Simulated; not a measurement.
# ZrO2 (Pca2_1): relaxation of cell and atoms with PBE+D3(BJ)

Aim: the relaxation of cell and atoms of ZrO2 with PBE+D3(BJ).

All numbers are computed with an electronic-structure code; they aren't measurements. Logs are shortened: lines on timing, memory, paths and dates and some standing lists are left out, and cuts for length are marked.

### Step 1. The structure

Symmetry: Pca2_1, No. 29, orthorhombic system. The conventional cell has a = 5.260 Å, b = 5.068 Å, c = 5.077 Å, α = 90.00°, β = 90.00°, γ = 90.00°. Zr (site symmetry 1) is surrounded by 7 O at 2.05 to 2.26 Å. O (site symmetry 1) has 4 Zr at 2.11 to 2.26 Å as nearest neighbours. O (site symmetry 1) is surrounded by 3 Zr at 2.05 to 2.15 Å.

Measurements of this composition are mostly on another form, of space group No. 14.

### Step 2. Relaxation of cell and atoms, PBE+D3(BJ)

The input, input.yaml:

```yaml
crystal:
  lattice:
    - [5.26, 0.0, 0.0]
    - [0.0, 5.068, 0.0]
    - [0.0, 0.0, 5.077]
  atoms:
    - { symbol: Zr, position: [0.53, 0.733, 0.25] }
    - { symbol: Zr, position: [0.47, 0.267, 0.75] }
    - { symbol: Zr, position: [0.03, 0.267, 0.25] }
    - { symbol: Zr, position: [0.97, 0.733, 0.75] }
    - { symbol: O, position: [0.729, 0.463, 0.5] }
    - { symbol: O, position: [0.271, 0.537, 0.0] }
    - { symbol: O, position: [0.229, 0.537, 0.5] }
    - { symbol: O, position: [0.771, 0.463, 0.0] }
    - { symbol: O, position: [0.861, 0.932, 0.394] }
    - { symbol: O, position: [0.139, 0.068, 0.894] }
    - { symbol: O, position: [0.361, 0.068, 0.394] }
    - { symbol: O, position: [0.639, 0.932, 0.894] }
hamiltonian:
  xc: pbe
  pseudopotentials: { kind: paw }
  dispersion: d3bj
kpoints:
  mp_grid: { grid: [5, 5, 5] }
scf:
  occupations: { method: fermi_dirac, width: 0.05 }
output:
  forces: true
  stress: true
  eigenvalues: true
relax:
  f_tol: 0.01
  max_steps: 40
  cell: { stress_tol: 0.05 }
```

Potentials or basis: built-in PAW.

Run with:

```bash
$ dft run input.yaml --threads 4 --pin off --max-ram 11264MiB --backend cpu --events-out ev --progress --plain --runs-dir out
```

Log:

```text
Warning: RAYON_NUM_THREADS=4 ignored (pool sized by the plan → 4); use --threads N
Engine: dft, aarch64-unknown-linux-gnu
Pseudopotentials: kind: paw
Pseudopotential: Zr, paw, valence charge 12, recommended cutoff 420 eV (normal), Zr.paw
Pseudopotential: O, paw, valence charge 6, recommended cutoff 420 eV (normal), O.paw
Functional definition: PBE
  parameter kappa = 0.804
  parameter beta = 0.06672455060314922
  exchange = pbe_x(kappa = kappa, mu = beta*pi^2/3)
  correlation = pbe_c(beta = beta)
Crystal: 12 atoms, lattice volume = 135.341 Å³
Basis set: ecut = 420 eV, 2629 PW (Γ), exchange–correlation on 72×72×72 points (8 copies of the dense FFT grid, shifted against one another)
Bands: 60, of which v1, the nominal top of the filled ones, is band 48 counted from 1 (47 counted from 0)
Symmetry: 4 space group operations
Space group: Pca21 (ITA 29), of the structure as read, at distance tolerance 5.1e-5 Å
k-points: 27 of 125 (time reversal used)
Non-local potential: Zr, projectors of the file, l = 0: 3, l = 1: 2, l = 2: 2, l = 3: 2
Non-local potential: O, projectors of the file, l = 0: 2, l = 1: 2, l = 2: 1
PAW form: soft (Blöchl's): semilocal exchange-correlation on the pseudo side does not see the compensation charge
PAW one-centre angular grid: Zr, 590 points (default); XC on 64 Gauss nodes
PAW one-centre angular grid: O, 110 points (default); XC on 64 Gauss nodes
Initial density: superposition of atomic densities (neutral atoms: chi_scale 0, normalization atom), corrected by the library's trained network
Initial wavefunctions: pseudopotential atomic-orbital guess
Functional: x = pbe(κ = 0.804, μ = 0.2195149727645171), c = pbe(β = 0.06672455060314922)
SCF iter   1: F=—  HF=-21298.892396 eV  |F-HF|=—  |Δ(HF+E_count)|=         —  Δρ=4.31e-3  dr2=2.10e-2  ethr=1.77e-3  ⟨swp⟩=5.1  Hψ=6207  notcnv=0  defer=2
preconditioner: auto → Resta (q_TF=auto, 2.577 Å⁻¹)  ε∞=4.2  [insulator: Δε(μ)=3.936 eV  Ē_g=16.701 eV  σ=0.050 eV  W_gap=1.00  n_scr=32 (ndim 8)  ℏωp=29.9 eV  f_vac=0.004  D(μ)=0.00/eV (n_scr^D=0)  ε∞_Penn≈4.2]
SCF iter   2: F=—  HF=-21298.889372 eV  |F-HF|=—  |Δ(HF+E_count)|=   3.02e-3  Δρ=2.24e-3  dr2=2.50e-3  ethr=2.19e-5  ⟨swp⟩=2.0  Hψ=3081  notcnv=0  defer=13
SCF iter   3: F=—  HF=-21298.889608 eV  |F-HF|=—  |Δ(HF+E_count)|=   2.36e-4  Δρ=1.07e-3  dr2=7.92e-4  ethr=2.60e-6  ⟨swp⟩=2.0  Hψ=2166  notcnv=0  defer=13
SCF iter   4: F=—  HF=-21298.889862 eV  |F-HF|=—  |Δ(HF+E_count)|=   2.54e-4  Δρ=4.80e-4  dr2=1.60e-4  ethr=8.25e-7  ⟨swp⟩=2.1  Hψ=2531  notcnv=0  defer=13
SCF iter   5: F=—  HF=-21298.889911 eV  |F-HF|=—  |Δ(HF+E_count)|=   4.96e-5  Δρ=1.04e-4  dr2=8.68e-6  ethr=1.66e-7  ⟨swp⟩=2.0  Hψ=2133  notcnv=0  defer=13
SCF iter   6: F=—  HF=-21298.889777 eV  |F-HF|=—  |Δ(HF+E_count)|=   1.34e-4  Δρ=2.10e-5  dr2=4.57e-7  ethr=9.04e-9  ⟨swp⟩=2.4  Hψ=2507  notcnv=0  defer=13
SCF iter   7: F=-21298.889777 eV  HF=-21298.889777 eV  |F-HF|=1.32e-8  |Δ(HF+E_count)|=   4.46e-9  Δρ=3.80e-6  dr2=9.44e-9  ethr=1.04e-10  ⟨swp⟩=9.7  Hψ=6856  notcnv=0
SCF 1 converged in 7 iterations: F = -21298.889777 eV  dr2 = 9.44e-9
relax step   1: F+E_penalty+E_count = -21298.88977697 eV  Δ(F+E_penalty+E_count) = +0.000e0 eV  max|allowed force component| = 1.930e-1 eV/Å  Δτ_max = 0.0000 Å  P = +2.370 GPa  Ω = 135.341 Å³  (7 SCF iters, dr2 threshold 1.00e-7 eV, accepted)
Crystal: 12 atoms, lattice volume = 136.936 Å³
Basis set: ecut = 420 eV, 2641 PW (Γ), exchange–correlation on 72×72×72 points (8 copies of the dense FFT grid, shifted against one another)
Initial density: handed on by an earlier stage of this run
Initial wavefunctions: those handed on with the density
iter 1 solved again at ethr=8.18e-6 eV; its pass at ethr=3.10e-3 eV (dr2=7.85e-3 eV) is discarded
SCF iter   1: F=—  HF=-21298.906142 eV  |F-HF|=—  |Δ(HF+E_count)|=         —  Δρ=3.01e-3  dr2=7.90e-3  ethr=8.18e-6  ⟨swp⟩=1.1  Hψ=7409  notcnv=0
preconditioner: auto → Resta (q_TF=auto, 2.571 Å⁻¹)  ε∞=4.2  [insulator: Δε(μ)=3.869 eV  Ē_g=16.624 eV  σ=0.050 eV  W_gap=1.00  n_scr=32 (ndim 8)  ℏωp=29.8 eV  f_vac=0.004  D(μ)=0.00/eV (n_scr^D=0)  ε∞_Penn≈4.2]
SCF iter   2: F=—  HF=-21298.904698 eV  |F-HF|=—  |Δ(HF+E_count)|=   1.44e-3  Δρ=1.31e-3  dr2=1.60e-3  ethr=8.18e-6  ⟨swp⟩=2.0  Hψ=2454  notcnv=0
SCF iter   3: F=—  HF=-21298.904548 eV  |F-HF|=—  |Δ(HF+E_count)|=   1.50e-4  Δρ=6.87e-4  dr2=4.87e-4  ethr=1.67e-6  ⟨swp⟩=2.4  Hψ=2257  notcnv=0
[... 76 lines left out ...]
basis re-selected at this cell: Δ(F+E_penalty+E_count) = -1.894e-4 eV, ΔP = +0.002 GPa vs the last step (what re-selecting the basis moved, of the pressure what is left beyond the Pulay correction that the steps carried, after the strain that the cell walked since its last selection, with what the two solves' SCF thresholds leave and, on support functions, any second-order correction that the steps lacked; it is no measure of the basis error at this ecutwfc). This SCF's stress stands 4.55e-3 GPa from its target on what of the cell is left free (relax.cell.stress_tol is 5.00e-2 GPa) and its largest allowed force component is 5.40e-4 eV/Å (relax.f_tol is 1.00e-2 eV/Å): within both
SCF converged after 5 iterations
Free energy (F): -21298.917088 eV
Harris-Foulkes:  -21298.917088 eV  (|F-HF|=1.46e-11)
Internal energy: -21298.917088 eV  (E = F + TS)
E sigma→0 (E₀):  -21298.917088 eV
Fermi energy:    13.018614 eV
--- Per-component energies (eV) ---
  E_band       = -308.761841
  E_kinetic    = 2749.968939
  E_local      = -4751.469690  (includes V_loc(G=0)·N_el)
  E_nonlocal   = 685.838470
  E_hartree    = 1568.806660
  E_xc         = -1247.190586
  E_vxc        = -1530.358154  (∫ρ·V_xc dr)
  E_paw        = -13075.836367  (= ΣΔE_a)
  E_vpaw       = -600.374683  (= ΣTr[D̂ρ^β])
  E_aug_tail   = 0.019881  (compensation charges beyond the density's cutoff)
  E_ewald      = -7225.953628
  E_disp       = -3.100766  (pairwise vdW)
  E_smearing   = -0.000000  (= −TS)
  E_closure    = 0.000000  (closes the sum)
  Σ components = -21298.917088   (vs F -21298.917088, Δ=0.00e0)
--- Forces (eV/Å), atoms counted from 1 ---
  atom   1  Zr     0.00003572    -0.00030957    -0.00025573
  atom   2  Zr    -0.00003572     0.00030957    -0.00025573
  atom   3  Zr     0.00003572     0.00030957    -0.00025573
  atom   4  Zr    -0.00003572    -0.00030957    -0.00025573
  atom   5  O     -0.00010068    -0.00054047    -0.00003549
  atom   6  O      0.00010068     0.00054047    -0.00003549
  atom   7  O     -0.00010068     0.00054047    -0.00003549
  atom   8  O      0.00010068    -0.00054047    -0.00003549
  atom   9  O      0.00011476    -0.00006314     0.00029143
  atom  10  O     -0.00011476     0.00006314     0.00029143
  atom  11  O      0.00011476     0.00006314     0.00029143
  atom  12  O     -0.00011476    -0.00006314     0.00029143
  max |Σ_I F_I| component: 8.42e-7 eV/Å
--- Stress (GPa, compression-positive) ---
        0.004550       0.000000       0.000000
        0.000000      -0.001248       0.000000
        0.000000       0.000000      -0.000642
  P = ⅓ Tr σ = 0.0009 GPa (0.009 kbar)
--- Band table (eV; the first three rows and the last of 27) ---
  k-point 0: bands = ["-36.4967", "-36.4376", "-36.4361", "-36.4326", "-15.0820", "-15.0805", "-15.0588", "-14.6694", "-14.5889", "-14.5645", "-14.5612", "-14.5265", "-14.5082", "-14.3901", "-14.3676", "-14.3583", "-6.5816", "-5.4955", "-5.3312", "-5.3147", "-4.6210", "-4.6174", "-4.5492", "-4.3542", "5.9769", "6.1039", "6.2014", "6.5734", "6.7800", "6.8150", "8.1392", "8.1796", "8.2366", "8.3511", "8.7060", "8.8379", "9.0917", "9.1702", "9.2620", "9.6031", "9.6481", "9.9485", "10.0800", "10.1955", "10.3557", "10.8646", "10.9955", "11.1114", "15.5211", "15.5455", "15.7341", "16.0367", "16.0735", "16.3810", "16.5185", "16.8355", "17.0199", "17.3603", "17.5033", "17.5626"]
  k-point 1: bands = ["-36.4906", "-36.4388", "-36.4374", "-36.4362", "-15.0387", "-15.0287", "-15.0278", "-14.7149", "-14.6074", "-14.5788", "-14.5756", "-14.5272", "-14.4836", "-14.4188", "-14.4058", "-14.3825", "-6.4112", "-5.4716", "-5.3393", "-5.2917", "-4.7360", "-4.6122", "-4.5560", "-4.4247", "6.1066", "6.1513", "6.3873", "6.6640", "6.8644", "7.1801", "7.8843", "7.9438", "8.1672", "8.3218", "8.4821", "8.9077", "8.9845", "9.0564", "9.1275", "9.6394", "9.7664", "9.8467", "10.0753", "10.2439", "10.2672", "10.8102", "10.9374", "11.0147", "15.3069", "15.5522", "15.7165", "15.9691", "16.2125", "16.4625", "16.5165", "16.5760", "17.2258", "17.5927", "17.6199", "17.6210"]
  k-point 2: bands = ["-36.4746", "-36.4548", "-36.4370", "-36.4366", "-14.9452", "-14.9296", "-14.9013", "-14.8284", "-14.7092", "-14.6341", "-14.5578", "-14.5572", "-14.4686", "-14.4525", "-14.4424", "-14.4175", "-5.9751", "-5.4816", "-5.4173", "-5.3670", "-4.7935", "-4.6064", "-4.5932", "-4.5729", "6.2145", "6.4389", "6.9184", "6.9904", "7.3040", "7.4225", "7.4917", "7.5105", "7.6861", "8.3488", "8.4042", "8.5612", "8.8599", "9.1157", "9.1856", "9.2263", "9.2643", "9.6903", "10.1974", "10.2871", "10.6496", "10.7963", "10.8530", "10.8771", "15.1165", "15.3221", "15.6185", "15.7706", "16.4798", "16.5443", "16.5540", "16.6000", "17.5299", "17.6242", "17.6866", "17.6881"]
  k-point 26: bands = ["-36.4576", "-36.4519", "-36.4477", "-36.4455", "-15.0556", "-15.0375", "-15.0173", "-14.9861", "-14.5406", "-14.5141", "-14.4862", "-14.4708", "-14.4490", "-14.4344", "-14.4184", "-14.4086", "-5.7747", "-5.6635", "-5.5970", "-5.5681", "-4.6259", "-4.5656", "-4.5534", "-4.4759", "6.8029", "6.9985", "7.0535", "7.0955", "7.2215", "7.2655", "7.3832", "7.5308", "8.1832", "8.4080", "8.5610", "8.6115", "8.8856", "8.9957", "9.1388", "9.3872", "9.5393", "9.6457", "9.6754", "9.8628", "10.1309", "10.3349", "10.3869", "10.5447", "15.0491", "15.3078", "15.3159", "15.5522", "16.0429", "16.1988", "16.3103", "16.5050", "16.9296", "17.2122", "17.3046", "17.6165"]
--- Relaxed structure (7 steps of the walk, 7 accepted, 2 SCFs on fresh bases) ---
  F+E_penalty+E_count = -21298.91708808 eV   max|allowed force component| = 5.405e-4 eV/Å   (the final SCF, on the basis selected at the relaxed cell)
  cell:  # Å, volume = 136.5234 Å³
    - [5.285544641392068, 0.0, 0.0]
    - [0.0, 5.069849660460056, 0.0]
    - [0.0, 0.0, 5.094741191496185]
  atoms:
    - { symbol: Zr, position: [0.5310803495657034, 0.7331829806995014, 0.2524811560403674] }
    - { symbol: Zr, position: [0.46891965043429656, 0.2668170193004986, 0.7524811560403672] }
    - { symbol: Zr, position: [0.03108034956570353, 0.2668170193004986, 0.2524811560403674] }
    - { symbol: Zr, position: [0.9689196504342965, 0.7331829806995014, 0.7524811560403672] }
    - { symbol: O, position: [0.7307991090206054, 0.46198370784257986, 0.5003237798209913] }
    - { symbol: O, position: [0.26920089097939454, 0.5380162921574202, 0.0003237798209912814] }
    - { symbol: O, position: [0.2307991090206054, 0.5380162921574202, 0.5003237798209913] }
    - { symbol: O, position: [0.7692008909793947, 0.46198370784257986, 0.0003237798209912814] }
    - { symbol: O, position: [0.8672835954100993, 0.9305988448510627, 0.39119506413864125] }
    - { symbol: O, position: [0.13271640458990067, 0.06940115514893729, 0.8911950641386412] }
    - { symbol: O, position: [0.3672835954100993, 0.06940115514893729, 0.39119506413864125] }
    - { symbol: O, position: [0.6327164045899006, 0.9305988448510627, 0.8911950641386412] }
```

Run time: 54 s. Hardware: 4 threads of Arm Neoverse V2, shared host; peak memory 0.56 GiB.

What came out:

```
Free energy                            : -21298.9171 eV
Relaxed volume                         : 11.38 Å³/atom
Relaxed cell                           : a = 5.286 Å, b = 5.070 Å, c = 5.095 Å, α = 90.00°, β = 90.00°, γ = 90.00°
Space group after relaxing (to 0.05 Å) : Pca2_1 (No. 29)
Energy gained by relaxing              : 2.3 meV/atom
Ionic steps                            : 9
Pressure after relaxing                : 0.0 GPa
Band gap on the k mesh                 : 3.90 eV, indirect (least direct gap 4.06 eV)
```

The path:
| step | energy change (eV) | largest force (eV/Å) | volume (Å³) |
| --- | --- | --- | --- |
| 1 | 0.0000 | 0.2383 | 135.34 |
| 2 | -0.0147 | 0.1013 | 136.94 |
| 3 | -0.0186 | 0.0707 | 136.78 |
| 4 | -0.0202 | 0.0981 | 136.50 |
| 5 | -0.0223 | 0.0213 | 136.41 |
| 6 | -0.0222 | 0.0021 | 136.47 |
| 7 | -0.0273 | 0.0022 | 136.47 |
| 8 | -0.0271 | 0.0006 | 136.52 |
| 9 | -0.0273 | 0.0006 | 136.52 |

Final structure:
```cif
data_structure
_symmetry_space_group_name_H-M 'P 1'
_symmetry_Int_Tables_number 1
_cell_length_a 5.2855
_cell_length_b 5.0698
_cell_length_c 5.0947
_cell_angle_alpha 90.000
_cell_angle_beta 90.000
_cell_angle_gamma 90.000
_cell_volume 136.52
loop_
_atom_site_label
_atom_site_type_symbol
_atom_site_fract_x
_atom_site_fract_y
_atom_site_fract_z
_atom_site_occupancy
Zr1 Zr 0.53108 0.73318 0.25248 1
Zr2 Zr 0.46892 0.26682 0.75248 1
Zr3 Zr 0.03108 0.26682 0.25248 1
Zr4 Zr 0.96892 0.73318 0.75248 1
O1 O 0.73080 0.46198 0.50032 1
O2 O 0.26920 0.53802 0.00032 1
O3 O 0.23080 0.53802 0.50032 1
O4 O 0.76920 0.46198 0.00032 1
O5 O 0.86728 0.93060 0.39120 1
O6 O 0.13272 0.06940 0.89120 1
O7 O 0.36728 0.06940 0.39120 1
O8 O 0.63272 0.93060 0.89120 1
```

Levels at points of the mesh, in eV from the valence-band top:
| k point | band 45 | band 46 | band 47 | band 48 | band 49 | band 50 | band 51 | band 52 |
| --- | --- | --- | --- | --- | --- | --- | --- | --- |
| (0.00, 0.00, 0.00) | -0.76 | -0.25 | -0.12 | 0.00 | 4.41 | 4.43 | 4.62 | 4.93 |

Caveat: odd divisions of the mesh miss points on the zone boundary, where band edges often lie, so the gap on the mesh can be too wide; the plane-wave basis is chosen anew once the cell has moved, so the energies of steps on either side of that aren't comparable; the pressure holds a Pulay correction of +0.7 GPa for the finite cutoff. Zero-point motion and thermal expansion aren't in these numbers.
